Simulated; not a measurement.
# Pt (P6_3/mmc): a series of runs

The runs below take Pt through single point, equation of state, with LDA.

Program: an electronic-structure code. These are calculated values, not measurements. Logs are shortened: lines on timing, memory, paths and dates and some standing lists are left out, and cuts for length are marked.

**1. Starting point**

It takes space group P6_3/mmc (No. 194, hexagonal). The conventional cell has a = 2.761 Å, b = 2.761 Å, c = 4.792 Å, α = 90.00°, β = 90.00°, γ = 120.00°. Around Pt (site symmetry -6m2) lie 12 Pt at 2.76 to 2.88 Å.

This isn't the form of Pt at room conditions, which is fcc.

**2. Single point, LDA, 14.87 Å³/atom (volume scaled by 0.94)**

Contents of input.yaml:

```yaml
crystal:
  lattice:
    - [2.704309688, 0.0, 0.0]
    - [-1.352154844, 2.3420008895, 0.0]
    - [0.0, 0.0, 4.6943078975]
  atoms:
    - { symbol: Pt, position: [0.3333333333, 0.6666666667, 0.25] }
    - { symbol: Pt, position: [0.6666666667, 0.3333333333, 0.75] }
kpoints:
  mp_grid: { grid: [11, 11, 6] }
scf:
  occupations: { method: fermi_dirac, width: 0.05 }
hamiltonian:
  xc: lda
  pseudopotentials: { kind: all_electron, lapw: { basis_error: 0.001 } }
output:
  forces: true
  stress: true
  eigenvalues: true
```

Potentials or basis: all-electron LAPW, scalar-relativistic.

On the command line:

```sh
$ dft run input.yaml --threads 1 --pin off --max-ram 3072MiB --backend cpu --events-out ev --progress --plain --runs-dir out
```

What it wrote:

```text
Warning: RAYON_NUM_THREADS=1 ignored (pool sized by the plan → 1); use --threads N
LAPW: plane waves up to 8.673 Å⁻¹, error target 1.0e-3 eV per atom; small_component_spin mean_spin; Pt in spheres of 1.352 Å, 42 of its electrons in bands, Dirac shells [] (how accurate: hamiltonian.pseudopotentials.lapw.basis_error, Limitations)
Engine: dft, x86_64-unknown-linux-gnu
Pseudopotentials: kind: all_electron
Pseudopotential: Pt, LAPW, valence charge 42, lapw/all_electron/scalar/gaussian/Pt, Koelling and Harmon's equation, gaussian nucleus
Functional definition: SPW92
  exchange = slater_x
  correlation = pw_c
Crystal: 2 atoms, lattice volume = 29.731 Å³
Basis set: ecut = 286.5782974535485 eV, 337 PW (Γ), exchange–correlation at level 2
Bands: 51, of which v1, the nominal top of the filled ones, is band 42 counted from 1 (41 counted from 0)
Symmetry: 24 space group operations
Space group: P63/mmc (ITA 194), of the structure as read, at distance tolerance 3.1e-5 Å
k-points: 64 of 726
Non-local potential: Pt, projectors of the file, none
Initial density: superposition of atomic densities (chi_scale 0.1, normalization cell)
Initial wavefunctions: plane waves of lowest kinetic energy (no species holds an atomic orbital)
Functional: x = slater, c = lda
iter 1 solved again at ethr=2.46e-4 eV; its pass at ethr=1.00e-1 eV (dr2=2.07e-1 eV) is discarded
SCF iter   1: F=—  HF=-1001359.625541 eV  |F-HF|=—  |Δ(HF+E_count)|=         —  Δρ=3.59e-2  dr2=2.07e-1  ethr=2.46e-4  ⟨swp⟩=3.0  Hψ=20290  notcnv=0
preconditioner: auto → Kerker (q_TF=auto, 3.244 Å⁻¹)  [metal: Δε(μ)=0.018 eV  Ē_g=15.039 eV  σ=0.050 eV  W_gap=0.09  n_scr=22 (ndim 8)  ℏωp=30.5 eV  f_vac=0.005  D(μ)=4.46/eV (n_scr^D=66)]
iter 2 solved again at ethr=1.92e-5 eV; its pass at ethr=2.46e-4 eV (dr2=1.61e-2 eV) is discarded
SCF iter   2: F=—  HF=-1001358.884569 eV  |F-HF|=—  |Δ(HF+E_count)|=   7.41e-1  Δρ=8.45e-3  dr2=1.61e-2  ethr=1.92e-5  ⟨swp⟩=2.0  Hψ=16760  notcnv=0
SCF iter   3: F=—  HF=-1001358.840323 eV  |F-HF|=—  |Δ(HF+E_count)|=         —  Δρ=8.52e-3  dr2=1.67e-2  ethr=1.92e-5  ⟨swp⟩=2.0  Hψ=9523  notcnv=0
the basis was enlarged: its passes take 668.8 KiB over the memory plan, 1 of 1 planned eigensolver slots
SCF iter   4: F=—  HF=-1001358.835354 eV  |F-HF|=—  |Δ(HF+E_count)|=   4.97e-3  Δρ=5.10e-3  dr2=6.96e-3  ethr=1.92e-5  ⟨swp⟩=2.0  Hψ=9151  notcnv=0
SCF iter   5: F=—  HF=-1001358.834778 eV  |F-HF|=—  |Δ(HF+E_count)|=   5.76e-4  Δρ=2.10e-3  dr2=1.40e-3  ethr=8.29e-6  ⟨swp⟩=2.0  Hψ=9273  notcnv=0
SCF iter   6: F=—  HF=-1001358.834897 eV  |F-HF|=—  |Δ(HF+E_count)|=   1.19e-4  Δρ=3.57e-4  dr2=3.64e-5  ethr=1.67e-6  ⟨swp⟩=2.0  Hψ=9523  notcnv=0
SCF iter   7: F=—  HF=-1001358.834888 eV  |F-HF|=—  |Δ(HF+E_count)|=   9.16e-6  Δρ=1.57e-4  dr2=4.83e-6  ethr=4.33e-8  ⟨swp⟩=2.0  Hψ=9523  notcnv=0
SCF iter   8: F=—  HF=-1001358.834887 eV  |F-HF|=—  |Δ(HF+E_count)|=   9.90e-7  Δρ=3.37e-5  dr2=2.94e-7  ethr=5.75e-9  ⟨swp⟩=2.0  Hψ=9523  notcnv=0
SCF iter   9: F=-1001358.834887 eV  HF=-1001358.834887 eV  |F-HF|=1.06e-8  |Δ(HF+E_count)|=   7.49e-8  Δρ=9.28e-6  dr2=2.29e-8  ethr=3.50e-10  ⟨swp⟩=2.0  Hψ=9523  notcnv=0
SCF 1 converged in 9 iterations: F = -1001358.834887 eV  dr2 = 2.29e-8
SCF converged after 9 iterations
Free energy (F): -1001358.834887 eV
Harris-Foulkes:  -1001358.834887 eV  (|F-HF|=1.06e-8)
Internal energy: -1001358.801556 eV  (E = F + TS)
E sigma→0 (E₀):  -1001358.818221 eV
Entropy (-TS):   -0.033331 eV (-16.666 meV/atom)
Fermi energy:    29.027943 eV
--- Per-component energies (eV) ---
  E_band       = -6602.053051
  E_kinetic    = 1136834.488318
  E_xc         = -18828.230515
  E_electrostatic = -2119365.059359  (all electrons and nuclei)
  E_smearing   = -0.033331  (= −TS)
  E_closure    = 0.000000  (closes the sum)
  E_atoms      = -1001343.870373  (free atoms, spherical and without spin; not in F)
  Σ components = -1001358.834887   (vs F -1001358.834887, Δ=0.00e0)
  Basis errors (estimates in eV, not in F): energy 2.4e-4 per atom: plane waves 2.1e-4 (1.1e-4 summed), levels above the bands 2.1e-167, relativity 1.3e-8, radial functions 3.0e-5, core shells 2.3e-7; eigenvalues (radial functions only) 3.3e-6; not estimated: angular momenta, meshes, grids; target (lapw.basis_error) 1.0e-3; muffin-tin radii Pt 1.352 Å
--- Forces (eV/Å), atoms counted from 1 ---
  atom   1  Pt     0.00000000     0.00000000     0.00000000
  atom   2  Pt    -0.00000000    -0.00000000     0.00000000
  max |Σ_I F_I| component: 9.25e-18 eV/Å
--- Stress (GPa, compression-positive) ---
        1.233562       0.000000       0.000000
        0.000000       1.233562       0.000000
        0.000000       0.000000      -1.866575
  P = ⅓ Tr σ = 0.2002 GPa (2.002 kbar)
--- Band table (eV; the first three rows and the last of 64) ---
  k-point 0: bands = ["-273.9567", "-273.9567", "-273.9567", "-273.9567", "-273.9008", "-273.9008", "-273.8755", "-273.8755", "-273.8755", "-273.8755", "-69.6009", "-69.5749", "-38.1888", "-38.1887", "-38.1835", "-38.1834", "-38.1084", "-38.1070", "-38.1053", "-38.1053", "-38.1051", "-38.1051", "-38.1007", "-38.1007", "-38.0990", "-38.0990", "-23.8465", "-23.5538", "-23.5538", "-23.5038", "-23.5038", "-23.4290", "18.5901", "21.3027", "24.6432", "25.2451", "25.2451", "25.6527", "25.6527", "27.0348", "27.0348", "27.9912", "28.7950", "28.7950", "34.0415", "44.0252", "44.6521", "46.2724", "50.5915", "50.5915", "51.5654"]
  k-point 1: bands = ["-273.9567", "-273.9567", "-273.9567", "-273.9567", "-273.9008", "-273.9008", "-273.8755", "-273.8755", "-273.8755", "-273.8755", "-69.5992", "-69.5767", "-38.1888", "-38.1887", "-38.1835", "-38.1835", "-38.1083", "-38.1071", "-38.1053", "-38.1053", "-38.1052", "-38.1052", "-38.1005", "-38.1005", "-38.0991", "-38.0991", "-23.8191", "-23.5505", "-23.5505", "-23.5071", "-23.5071", "-23.4576", "18.8404", "21.2701", "24.5804", "25.2112", "25.2112", "25.5785", "25.5785", "26.9938", "27.2228", "27.2228", "28.7410", "28.7410", "35.4859", "43.3767", "45.4475", "45.7718", "49.6014", "49.6014", "52.9070"]
  k-point 2: bands = ["-273.9567", "-273.9567", "-273.9567", "-273.9567", "-273.9008", "-273.9008", "-273.8755", "-273.8755", "-273.8755", "-273.8755", "-69.5944", "-69.5814", "-38.1888", "-38.1887", "-38.1835", "-38.1835", "-38.1081", "-38.1074", "-38.1054", "-38.1054", "-38.1053", "-38.1053", "-38.1002", "-38.1002", "-38.0993", "-38.0993", "-23.7439", "-23.5413", "-23.5413", "-23.5353", "-23.5163", "-23.5163", "19.5284", "21.0518", "24.4791", "25.1856", "25.1856", "25.4099", "25.4099", "25.4716", "27.6672", "27.6672", "28.5409", "28.5409", "38.3862", "42.7787", "44.9002", "45.4120", "49.1387", "49.1387", "50.9621"]
  k-point 63: bands = ["-273.9567", "-273.9567", "-273.9567", "-273.9567", "-273.9008", "-273.9008", "-273.8755", "-273.8755", "-273.8755", "-273.8755", "-69.5523", "-69.5523", "-38.1885", "-38.1885", "-38.1856", "-38.1856", "-38.1065", "-38.1065", "-38.1046", "-38.1046", "-38.1044", "-38.1044", "-38.1016", "-38.1016", "-38.1012", "-38.1012", "-23.9283", "-23.9283", "-23.8268", "-23.8268", "-23.5332", "-23.5332", "23.2205", "23.2205", "24.1093", "24.1093", "25.0187", "25.0187", "26.4933", "26.4933", "28.8654", "28.8654", "35.0808", "35.0808", "36.0641", "36.0641", "39.0030", "39.0030", "46.3386", "46.3386", "49.3088"]
```

Run time: 40 s. Hardware: 1 thread of Intel Xeon at 2.70GHz, shared host; peak memory 0.46 GiB.

What came out:

```yaml
Free_energy: -1001358.8349 eV
Pressure: 0.2 GPa
Band_gap_on_the_k_mesh: none (metal or under the smearing width)
```

**3. Single point, LDA, 15.18 Å³/atom (volume scaled by 0.96)**

input.yaml, as its differences from that of step 2:

```diff
@@ -2,5 +2,5 @@
   lattice:
-    - [2.704309688, 0.0, 0.0]
-    - [-1.352154844, 2.3420008895, 0.0]
-    - [0.0, 0.0, 4.6943078975]
+    - [2.7233547499, 0.0, 0.0]
+    - [-1.361677375, 2.3584943969, 0.0]
+    - [0.0, 0.0, 4.727367493]
   atoms:
```

Potentials or basis: all-electron LAPW, scalar-relativistic.

On the command line:

```sh
$ dft run input.yaml --threads 1 --pin off --max-ram 3072MiB --backend cpu --events-out ev --progress --plain --runs-dir out
```

Wall time 38 s (1 thread of Intel Xeon at 2.70GHz, shared host); peak memory 0.46 GiB.

The run converged. Its results:

| Item | Value |
| --- | --- |
| Free energy | -1001358.8235 eV |
| Pressure | -5.8 GPa |
| Band gap on the k mesh | none (metal or under the smearing width) |

**4. Single point, LDA, 15.50 Å³/atom (volume scaled by 0.98)**

input.yaml, as its differences from that of step 3:

```diff
@@ -2,5 +2,5 @@
   lattice:
-    - [2.7233547499, 0.0, 0.0]
-    - [-1.361677375, 2.3584943969, 0.0]
-    - [0.0, 0.0, 4.727367493]
+    - [2.7421371004, 0.0, 0.0]
+    - [-1.3710685502, 2.3747603895, 0.0]
+    - [0.0, 0.0, 4.7599710578]
   atoms:
```

On the command line:

```sh
$ dft run input.yaml --threads 1 --pin off --max-ram 3072MiB --backend cpu --events-out ev --progress --plain --runs-dir out
```

Run time: 46 s. Hardware: 1 thread of Intel Xeon at 2.70GHz, shared host; peak memory 0.46 GiB.

The run converged. Its results:

- Free energy: -1001358.7900 eV
- Pressure: -11.0 GPa
- Band gap on the k mesh: none (metal or under the smearing width)

**5. Single point, LDA, 15.81 Å³/atom**

input.yaml, as its differences from that of step 4:

```diff
@@ -2,5 +2,5 @@
   lattice:
-    - [2.7421371004, 0.0, 0.0]
-    - [-1.3710685502, 2.3747603895, 0.0]
-    - [0.0, 0.0, 4.7599710578]
+    - [2.7606656158, 0.0, 0.0]
+    - [-1.3803328079, 2.3908065546, 0.0]
+    - [0.0, 0.0, 4.792134]
   atoms:
```

On the command line:

```sh
$ dft run input.yaml --threads 1 --pin off --max-ram 3072MiB --backend cpu --events-out ev --progress --plain --runs-dir out
```

It took 37 s on 1 thread of Intel Xeon at 2.70GHz, shared host; peak memory 0.46 GiB.

It converged, with:

| Item | Value |
| --- | --- |
| Free energy | -1001358.7371 eV |
| Pressure | -15.6 GPa |
| Band gap on the k mesh | none (metal or under the smearing width) |

**6. Single point, LDA, 16.13 Å³/atom (volume scaled by 1.02)**

input.yaml, as its differences from that of step 5:

```diff
@@ -2,5 +2,5 @@
   lattice:
-    - [2.7606656158, 0.0, 0.0]
-    - [-1.3803328079, 2.3908065546, 0.0]
-    - [0.0, 0.0, 4.792134]
+    - [2.7789487024, 0.0, 0.0]
+    - [-1.3894743512, 2.406640172, 0.0]
+    - [0.0, 0.0, 4.8238709117]
   atoms:
```

Potentials or basis: all-electron LAPW, scalar-relativistic.

On the command line:

```sh
$ dft run input.yaml --threads 1 --pin off --max-ram 3072MiB --backend cpu --events-out ev --progress --plain --runs-dir out
```

Wall time 39 s (1 thread of Intel Xeon at 2.70GHz, shared host); peak memory 0.46 GiB.

The run converged. Its results:

- Free energy: -1001358.6674 eV
- Pressure: -19.6 GPa
- Band gap on the k mesh: none (metal or under the smearing width)

**7. Single point, LDA, 16.45 Å³/atom (volume scaled by 1.04)**

input.yaml, as its differences from that of step 6:

```diff
@@ -2,5 +2,5 @@
   lattice:
-    - [2.7789487024, 0.0, 0.0]
-    - [-1.3894743512, 2.406640172, 0.0]
-    - [0.0, 0.0, 4.8238709117]
+    - [2.7969943295, 0.0, 0.0]
+    - [-1.3984971647, 2.4222681435, 0.0]
+    - [0.0, 0.0, 4.8551956265]
   atoms:
```

On the command line:

```sh
$ dft run input.yaml --threads 1 --pin off --max-ram 3072MiB --backend cpu --events-out ev --progress --plain --runs-dir out
```

It took 35 s on 1 thread of Intel Xeon at 2.70GHz, shared host; peak memory 0.46 GiB.

Results (log left out):

| Property | Result |
| --- | --- |
| Free energy | -1001358.5831 eV |
| Pressure | -23.1 GPa |
| Band gap on the k mesh | none (metal or under the smearing width) |

**8. Single point, LDA, 16.76 Å³/atom (volume scaled by 1.06)**

input.yaml, as its differences from that of step 7:

```diff
@@ -2,5 +2,5 @@
   lattice:
-    - [2.7969943295, 0.0, 0.0]
-    - [-1.3984971647, 2.4222681435, 0.0]
-    - [0.0, 0.0, 4.8551956265]
+    - [2.8148100603, 0.0, 0.0]
+    - [-1.4074050301, 2.437697019, 0.0]
+    - [0.0, 0.0, 4.8861212732]
   atoms:
```

On the command line:

```sh
$ dft run input.yaml --threads 1 --pin off --max-ram 3072MiB --backend cpu --events-out ev --progress --plain --runs-dir out
```

Wall time 41 s (1 thread of Intel Xeon at 2.70GHz, shared host); peak memory 0.46 GiB.

The run converged. Its results:

| Property | Result |
| --- | --- |
| Free energy | -1001358.4860 eV |
| Pressure | -26.0 GPa |
| Band gap on the k mesh | none (metal or under the smearing width) |

**9. Equation of state, LDA**

Potentials or basis: all-electron LAPW, scalar-relativistic.

No new run: the results of the series are fitted here.

Results:

```yaml
Equilibrium_volume: "14.88 Å³/atom (rough: see the caveat)"
Bulk_modulus_at_fixed_shape_and_positions: 301 GPa (rough)
```

Energy against volume, from the lowest point:
```tsv
volume (Å³/atom)	energy (meV/atom)
14.866	0.00
15.182	5.67
15.498	22.44
15.815	48.87
16.131	83.73
16.447	125.91
16.763	174.46
```

Caveat: the minimum lies near or beyond the end of the volumes run; the cell was scaled at fixed shape and fractional positions, which overstates the stiffness of a crystal with free parameters, most of all of layers and chains.
